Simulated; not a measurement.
input.yaml

```yaml
crystal:
  lattice:
    - [3.3514523549, 0.0, 0.0]
    - [0.0, 5.6430121106, 0.0]
    - [0.0, 0.0, 25.642290556]
  atoms:
    - { symbol: Ti, position: [0.5, 0.0, 0.2924855712] }
    - { symbol: S, position: [0.0, 0.7475775909, 0.3302154673] }
    - { symbol: S, position: [0.5, 0.2524224091, 0.3679453635] }
    - { symbol: Ti, position: [0.0, 0.0, 0.4056752596] }
    - { symbol: S, position: [0.5, 0.7475775909, 0.4434051558] }
    - { symbol: S, position: [0.0, 0.2524224091, 0.4811350519] }
    - { symbol: Ti, position: [0.5, 0.0, 0.5188649481] }
    - { symbol: S, position: [0.0, 0.7475775909, 0.5565948442] }
    - { symbol: S, position: [0.5, 0.2524224091, 0.5943247404] }
    - { symbol: Ti, position: [0.0, 0.0, 0.6320546365] }
    - { symbol: S, position: [0.5, 0.7475775909, 0.6697845327] }
    - { symbol: S, position: [0.0, 0.2524224091, 0.7075144288] }
basis:
  ecutwfc: 420
kpoints:
  mp_grid: { grid: [10, 6, 1] }
hamiltonian:
  xc: pbesol
scf:
  occupations: { method: gaussian, width: 0.1 }
output:
  forces: true
  stress: true
  eigenvalues: true
efield:
  axis: 3
  dipole_correction: true
```

It can be run as
```bash
dft run input.yaml --threads 1 --pin off --backend cpu --events-out ev --progress --plain --runs-dir out  # memory cap (--max-ram) not shown
```

The calculation used DFT PBEsol, scalar-relativistic, plane waves, PAW.

From the run's log, abridged:

```
Pseudopotentials: kind: paw
Pseudopotential: Ti, paw, valence charge 12, recommended cutoff 420 eV (normal)
Pseudopotential: S, paw, valence charge 6, recommended cutoff 420 eV (normal)
Functional definition: PBEsol
Crystal: 12 atoms, lattice volume = 484.954 Å³
Basis set: ecut = 420 eV, 9497 PW (Γ), exchange–correlation on 48×80×360 points (8 copies of the dense FFT grid, shifted against one another)
Bands: 60, of which v1, the nominal top of the filled ones, is band 48 counted from 1 (47 counted from 0)
Symmetry: 2 space group operations
Space group: Pm (ITA 6), of the structure as read, at distance tolerance 7.9e-5 Å
k-points: 24 of 60 (time reversal used)
Initial density: superposition of atomic densities (neutral atoms: chi_scale 0, normalization atom), corrected by the library's trained network
Initial wavefunctions: pseudopotential atomic-orbital guess
Functional: x = pbesol(κ = 0.804, μ = 0.12345679), c = pbesol(β = 0.046)
SCF iter   1: F=—  HF=-16985.352232 eV  |F-HF|=—  |Δ(HF+E_count)|=         —  Δρ=2.78e-2  dr2=6.79e1  ethr=1.77e-3  p=-0.439 e·Å  D=-1.64e-1 V/Å  ΔV_dip=4.20 eV  dr2_dipole=5.00e1  V_vac-E_F(+/−)=7.10/2.90 eV  ⟨swp⟩=8.0  Hψ=6528  notcnv=0
efield: sawtooth ramp at fractional position 0.9500 (placed from the atoms, in the widest stretch of the axis that holds none; the zero of the levels goes with the place), width 0.1000; the density the first Hamiltonian is built on has a dipole p = -0.439 e·Å; the dipole correction subtracts the counter field D = -1.64e-1 V/Å, which shifts the + side's vacuum level by +4.20 eV against the − side's; the planar-averaged density in the ramp window peaks in size at 2.2e-5 e/Å³
SCF iter   2: F=—  HF=-16984.980640 eV  |F-HF|=—  |Δ(HF+E_count)|=   3.72e-1  Δρ=1.56e-2  dr2=1.54e1  ethr=1.77e-3  p=-0.318 e·Å  D=-1.19e-1 V/Å  ΔV_dip=3.04 eV  dr2_dipole=1.17e1  V_vac-E_F(+/−)=6.48/3.44 eV  ⟨swp⟩=3.0  Hψ=2188  notcnv=0  defer=92
SCF iter   3: F=—  HF=-16984.793318 eV  |F-HF|=—  |Δ(HF+E_count)|=   1.87e-1  Δρ=6.32e-3  dr2=3.96e0  ethr=1.77e-3  p=-0.343 e·Å  D=-1.28e-1 V/Å  ΔV_dip=3.28 eV  dr2_dipole=3.04e0  V_vac-E_F(+/−)=6.64/3.35 eV  ⟨swp⟩=2.0  Hψ=1536  notcnv=0  defer=92
SCF iter   4: F=—  HF=-16984.767047 eV  |F-HF|=—  |Δ(HF+E_count)|=   2.63e-2  Δρ=1.48e-3  dr2=4.04e-2  ethr=1.77e-3  p=-0.364 e·Å  D=-1.36e-1 V/Å  ΔV_dip=3.49 eV  dr2_dipole=2.55e-2  V_vac-E_F(+/−)=6.73/3.24 eV  ⟨swp⟩=1.6  Hψ=1416  notcnv=0  defer=83
SCF iter   5: F=—  HF=-16984.767929 eV  |F-HF|=—  |Δ(HF+E_count)|=   8.82e-4  Δρ=6.59e-4  dr2=4.68e-3  ethr=4.20e-5  p=-0.362 e·Å  D=-1.35e-1 V/Å  ΔV_dip=3.46 eV  dr2_dipole=7.62e-4  V_vac-E_F(+/−)=6.72/3.26 eV  ⟨swp⟩=1.5  Hψ=1685  notcnv=0  defer=85
SCF iter   6: F=—  HF=-16984.768085 eV  |F-HF|=—  |Δ(HF+E_count)|=   1.56e-4  Δρ=3.48e-4  dr2=5.53e-3  ethr=4.88e-6  p=-0.362 e·Å  D=-1.35e-1 V/Å  ΔV_dip=3.46 eV  dr2_dipole=4.34e-3  V_vac-E_F(+/−)=6.71/3.25 eV  ⟨swp⟩=2.0  Hψ=1935  notcnv=0  defer=85
SCF iter   7: F=—  HF=-16984.768138 eV  |F-HF|=—  |Δ(HF+E_count)|=   5.23e-5  Δρ=1.71e-4  dr2=4.61e-4  ethr=4.88e-6  p=-0.363 e·Å  D=-1.35e-1 V/Å  ΔV_dip=3.47 eV  dr2_dipole=3.14e-4  V_vac-E_F(+/−)=6.71/3.24 eV  ⟨swp⟩=1.0  Hψ=1356  notcnv=0  defer=85
SCF iter   8: F=—  HF=-16984.768179 eV  |F-HF|=—  |Δ(HF+E_count)|=   4.17e-5  Δρ=1.07e-4  dr2=3.11e-4  ethr=4.80e-7  p=-0.364 e·Å  D=-1.36e-1 V/Å  ΔV_dip=3.48 eV  dr2_dipole=1.61e-4  V_vac-E_F(+/−)=6.72/3.23 eV  ⟨swp⟩=2.0  Hψ=1583  notcnv=0  defer=85
SCF iter   9: F=—  HF=-16984.768196 eV  |F-HF|=—  |Δ(HF+E_count)|=   1.66e-5  Δρ=7.96e-5  dr2=1.59e-4  ethr=3.24e-7  p=-0.364 e·Å  D=-1.36e-1 V/Å  ΔV_dip=3.49 eV  dr2_dipole=6.96e-5  V_vac-E_F(+/−)=6.71/3.23 eV  ⟨swp⟩=1.2  Hψ=1359  notcnv=0  defer=85
SCF iter  10: F=—  HF=-16984.768205 eV  |F-HF|=—  |Δ(HF+E_count)|=   9.32e-6  Δρ=2.40e-5  dr2=6.86e-6  ethr=1.66e-7  p=-0.365 e·Å  D=-1.36e-1 V/Å  ΔV_dip=3.49 eV  dr2_dipole=4.56e-6  V_vac-E_F(+/−)=6.71/3.22 eV  ⟨swp⟩=1.4  Hψ=1368  notcnv=0  defer=85
SCF iter  11: F=—  HF=-16984.768207 eV  |F-HF|=—  |Δ(HF+E_count)|=   1.55e-6  Δρ=1.31e-5  dr2=1.10e-6  ethr=7.15e-9  p=-0.365 e·Å  D=-1.36e-1 V/Å  ΔV_dip=3.49 eV  dr2_dipole=4.64e-8  V_vac-E_F(+/−)=6.71/3.22 eV  ⟨swp⟩=2.3  Hψ=2098  notcnv=0  defer=85
SCF iter  12: F=—  HF=-16984.768207 eV  |F-HF|=—  |Δ(HF+E_count)|=   4.21e-7  Δρ=5.05e-6  dr2=1.87e-7  ethr=1.15e-9  p=-0.365 e·Å  D=-1.36e-1 V/Å  ΔV_dip=3.49 eV  dr2_dipole=3.49e-8  V_vac-E_F(+/−)=6.71/3.22 eV  ⟨swp⟩=2.0  Hψ=1920  notcnv=0  defer=85
SCF iter  13: F=-16984.768208 eV  HF=-16984.768208 eV  |F-HF|=9.38e-9  |Δ(HF+E_count)|=   1.84e-7  Δρ=2.72e-6  dr2=8.68e-8  ethr=1.04e-10  p=-0.365 e·Å  D=-1.36e-1 V/Å  ΔV_dip=3.49 eV  dr2_dipole=1.76e-8  V_vac-E_F(+/−)=6.71/3.22 eV  ⟨swp⟩=12.8  Hψ=5786  notcnv=0
WARN: efield: at this solve's end the planar-averaged density reaches 1.80e-5 e/Å³ inside the ramp window [0.9110, 0.0890] (bound 1e-5 e/Å³); the window's nearer edge stands 5.22 Å from this solve's nearest atom along the axis. Its work functions, free energy, forces, stress, dipole, levels and responses can be off, and this figure does not tell by how much. A short vacuum, a low `basis.ecutwfc` or `basis.ecutrho_ratio` and negative occupations (`scf.occupations.method`) can put density there. See the manual's quickstart, § The vacuum guard
SCF 1 converged in 13 iterations: F = -16984.768208 eV  dr2 = 8.68e-8
SCF converged after 13 iterations
Free energy (F): -16984.768208 eV
Harris-Foulkes:  -16984.768208 eV  (|F-HF|=9.38e-9)
Internal energy: -16984.704951 eV  (E = F + TS)
E sigma→0 (E₀):  -16984.736579 eV
Entropy (-TS):   -0.063257 eV (-5.271 meV/atom)
Fermi energy:    1.077120 eV
Dipole field:    D = -0.136114 V/Å  (p = -0.364790 e·Å, saw-weighted, corrected)
Work function:   Φ+ = 6.7126 eV   Φ− = 3.2221 eV
Levels:          The Fermi level and band energies are counted from a zero that moves with the ramp; work functions are not
Vacuum region:   at the solve's end the planar-averaged density reaches 1.80e-5 e/Å³ inside the ramp window [0.9110, 0.0890] (bound 1e-5 e/Å³)
--- Per-component energies (eV) ---
  E_band       = -1478.820479
  E_kinetic    = 1932.668647
  E_local      = -62195.245446  (includes V_loc(G=0)·N_el)
  E_nonlocal   = 262.947433
  E_hartree    = 30210.141051
  E_xc         = -1151.701010
  E_vxc        = -1179.491776  (∫ρ·V_xc dr)
  E_paw        = -8760.173820  (= ΣΔE_a)
  E_vpaw       = -716.879481  (= ΣTr[D̂ρ^β])
  E_aug_tail   = 0.000506  (compensation charges beyond the density's cutoff)
  E_efield     = 0.024827  (sawtooth field / dipole correction)
  E_vefield    = -3.110860  (∫n·V_field dr)
  E_ewald      = 22715.579730
  E_core_change = 1.053132  (= ΣΔE_core)
  E_smearing   = -0.063257  (= −TS)
--- Forces (eV/Å), atoms counted from 1 ---
  atom   1  Ti     0.00000000    -0.16150051     2.62268046
  atom   2  S      0.00000000     0.53579694    -1.55945655
  atom   3  S      0.00000000    -0.12515782    -1.61960235
  atom   4  Ti     0.00000000    -0.19962871     1.27684504
  atom   5  S      0.00000000    -0.06484515    -0.47549367
  atom   6  S      0.00000000     0.06731954    -0.47793006
  atom   7  Ti     0.00000000    -0.02989960     0.71849569
  atom   8  S      0.00000000    -0.13154922    -0.45563875
  atom   9  S      0.00000000     0.16091907    -0.39971438
  atom  10  Ti     0.00000000    -0.13707415     1.27417545
  atom  11  S      0.00000000     0.62386986    -0.09383869
  atom  12  S      0.00000000    -0.53817743    -0.81062806
--- Stress (GPa, compression-positive) ---
       -1.687566       0.000000       0.000000
        0.000000      -1.141769      -0.308062
        0.000000      -0.308062      -1.829241
  P = ⅓ Tr σ = -1.5529 GPa (-15.529 kbar)
--- Band table (eV; the first three rows and the last of 24) ---
  k-point 0: bands = ["-56.4237", "-56.2206", "-55.9390", "-55.5153", "-32.9647", "-32.7876", "-32.6331", "-32.6228", "-32.5615", "-32.5514", "-32.3332", "-32.2824", "-32.2687", "-31.8774", "-31.8617", "-31.8530", "-12.8610", "-12.2453", "-11.6546", "-11.3930", "-11.0461", "-10.7972", "-10.4720", "-9.8383", "-4.4484", "-4.0885", "-3.7260", "-3.0930", "-2.8878", "-2.6020", "-2.4833", "-1.9528", "-1.9326", "-1.8111", "-1.4518", "-1.3510", "-1.1836", "-1.0068", "-0.9766", "-0.8775", "-0.3378", "-0.1231", "0.2717", "0.6407", "0.8658", "0.8734", "1.0106", "1.1525", "1.4199", "1.5390", "1.6603", "1.7450", "1.9612", "2.0155", "2.1435", "2.1797", "2.3500", "2.6987", "2.7768", "3.0051"]
  k-point 1: bands = ["-56.4237", "-56.2206", "-55.9390", "-55.5153", "-32.9647", "-32.7876", "-32.6331", "-32.6228", "-32.5615", "-32.5514", "-32.3332", "-32.2824", "-32.2687", "-31.8774", "-31.8617", "-31.8531", "-12.7912", "-12.1845", "-11.6701", "-11.4176", "-11.1137", "-10.8632", "-10.4719", "-9.9035", "-4.2491", "-4.1099", "-3.5881", "-3.1460", "-2.8827", "-2.7470", "-2.2947", "-1.9891", "-1.8178", "-1.7472", "-1.4826", "-1.3389", "-1.2726", "-0.9896", "-0.9820", "-0.7840", "-0.2955", "-0.1596", "0.2823", "0.5593", "0.6614", "0.8943", "0.9903", "1.1596", "1.3540", "1.4273", "1.5289", "1.7187", "1.8639", "1.9970", "2.1847", "2.3179", "2.3500", "2.7786", "2.8371", "3.0809"]
  k-point 2: bands = ["-56.4237", "-56.2206", "-55.9390", "-55.5153", "-32.9647", "-32.7877", "-32.6331", "-32.6228", "-32.5615", "-32.5515", "-32.3332", "-32.2825", "-32.2687", "-31.8774", "-31.8617", "-31.8531", "-12.6052", "-12.0334", "-11.8042", "-11.4345", "-11.2424", "-11.0115", "-10.4509", "-10.0398", "-4.2192", "-3.7258", "-3.3770", "-3.2216", "-2.8882", "-2.6541", "-2.1746", "-1.9494", "-1.8353", "-1.5560", "-1.5166", "-1.3346", "-1.3313", "-1.0166", "-0.9266", "-0.8348", "-0.2104", "-0.2066", "0.0405", "0.2969", "0.6035", "0.9176", "0.9553", "1.0572", "1.2091", "1.4498", "1.5065", "1.6357", "1.7255", "1.9555", "2.1981", "2.3560", "2.4186", "2.7809", "3.0520", "3.2305"]
  k-point 23: bands = ["-56.4164", "-56.2126", "-55.9310", "-55.5074", "-32.9543", "-32.7721", "-32.7277", "-32.6750", "-32.6161", "-32.5351", "-32.3800", "-32.3195", "-32.2683", "-31.9718", "-31.8617", "-31.8416", "-11.5122", "-11.4582", "-11.0297", "-11.0124", "-10.7068", "-10.6723", "-9.9619", "-9.5912", "-4.4098", "-4.3327", "-3.8635", "-3.8226", "-3.4735", "-3.4616", "-2.5281", "-2.4657", "-2.3491", "-2.0999", "-1.9259", "-1.7918", "-1.6815", "-1.6346", "-1.1853", "-1.0708", "-0.9248", "-0.9120", "-0.6042", "-0.3660", "0.0347", "0.0391", "0.7388", "0.8854", "1.0841", "1.1276", "1.3268", "1.8109", "2.1751", "2.3179", "2.3790", "2.5846", "2.8231", "2.8732", "3.0781", "3.1839"]
```

Self-consistency was reached.

Run time: one of the runs behind this, the PBEsol single point (12 atoms in its input), needed 64 s on one thread (processor not recorded). The program was a development build.
